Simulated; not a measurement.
What is wrong with this input? (Zn$_{3}$CdS$_{4}$)

Someone meant to compute Zn$_{3}$CdS$_{4}$ with PBE, plane waves and PAW and wrote this input.

```yaml
crystal:
  lattice:
    - [5.51101202, 0.0, 0.0]
    - [0.0, 5.51101202, 0.0]
    - [0.0, 0.0, 5.51101202]
  atoms:
    - { symbol: Zn, position: [0.0, 0.5, 0.5] }
    - { symbol: Zn, position: [0.5, 0.0, 0.5] }
    - { symbol: Zn, position: [0.5, 0.5, 0.0] }
    - { symbol: Cd, position: [0.0, 0.0, 0.0] }
    - { symbol: S, position: [0.26268019, 0.26268019, 0.26268019] }
    - { symbol: S, position: [0.73731981, 0.73731981, 0.26268019] }
    - { symbol: S, position: [0.26268019, 0.73731981, 0.73731981] }
    - { symbol: S, position: [0.73731981, 0.26268019, 0.73731981] }
basis:
  ecutwfc: 420
kpoints:
  mp_grid: { grid: [6, 6, 6] }
hamiltonian:
  xc: pbe
scf:
  occupations: { method: gaussian, width: 0.02 }
  smearing: 0.1
output:
  forces: true
  stress: true
  eigenvalues: true
```

Command:

```bash
dft run input.yaml --threads 2 --pin off --max-ram 4096MiB --backend cpu --events-out ev --progress --plain --runs-dir out
```

From the log:

```text
Error: YAML parse error: error: line 23 column 3: unknown field `smearing`, expected one of max_iter, algorithm, n_extra_bands, self_checks, convergence, lower_state_search, omitted_lower_state_checks, lower_solution_reach, mixing, occupations, eigensolver, initial_density, exx
  --> <input>:23:3
   |
21 | scf:
22 |   occupations: { method: gaussian, width: 0.02 }
23 |   smearing: 0.1
   |   ^ unknown field `smearing`, expected one of max_iter, algorithm, n_extra_bands, self_checks, convergence, lower_state_search, omitted_lower_state_checks, lower_solution_reach, mixing, occupations, eigensolver, initial_density, exx
24 | output:
25 |   forces: true
   |
```

Question: Name the fault and the cure.

Answer: The fault is a key that the program doesn't know. The parser takes only the keys that it knows. The cure is the key removed, its setting being given under the right name.

Fix:

```diff
 scf:
-  smearing: 0.1
```

The mended run converges, with a pressure of 1.97 GPa, a largest force of 0.035 eV/Å.

The mended run took 20 s on 2 threads of Arm Neoverse N1, on a shared host, peak memory 0.46 GiB.